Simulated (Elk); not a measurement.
MnSe under changes of volume

One of the cells (25.135 Å³/atom); the others are scaled copies at fixed shape and fractional positions:

```
Se Mn
1.0
     0.00000    2.92927    2.92927
     2.92927    0.00000    2.92927
     2.92927    2.92927    0.00000
Se Mn
1 1
Direct
  0.75000 0.75000 0.75000
  0.00000 0.00000 0.00000
```

```yaml
Program: Elk 11.2.3 (patched build)
Functional: PBEsol
Potentials_or_basis: APW+lo converged
rgkmax: 10
k_mesh: 8 × 8 × 8
Occupations: fermi-dirac, width 0.05 eV
Spin: collinear spin, ferromagnetic start
Seed_fields_in_the_spheres: "[0.0, 4.0] a.u."
```

```tsv
volume (Å³/atom)	energy over the lowest point (meV/atom)	moment (μB per cell)
23.164	9.23	4.70
23.656	3.48	4.78
24.149	0.00	4.83
25.135	1.72	4.90
25.628	6.57	4.93
26.121	?	?
```

Question: What does the run at 26.121 Å³/atom give?

Answer: Energy over the lowest point 13.29 meV/atom; moment 4.96 μB per cell.

Worked out: A Birch-Murnaghan fit of order 3 (a polynomial in V^(-2/3)) to the other rows has its minimum at 24.50 Å³/atom with B0 = V·E''(V) = 44 GPa (rough, since the energies scatter). It gives 14.28 meV/atom at 26.121 Å³/atom, against the run's 13.29. A parabola through the other rows of the moment, of slope 0.00165 μB per Å³/atom there, extrapolates to 4.93 μB, against the run's 4.96.

Energies are extrapolated to zero smearing.

Caveats: no other magnetic states were tried; a cell with one magnetic atom can't hold antiferromagnetic order, which such compounds often take; some core charge leaks from the spheres.

Run times: 6 timed runs behind this (PBEsol equation of state; inputs of 2 atoms) took 3.2 to 3.9 min of wall time each (median 3.4 min), on 4 threads of Arm Neoverse V2. Launch command: `OMP_NUM_THREADS=4 elk`. The hosts were shared with other jobs.
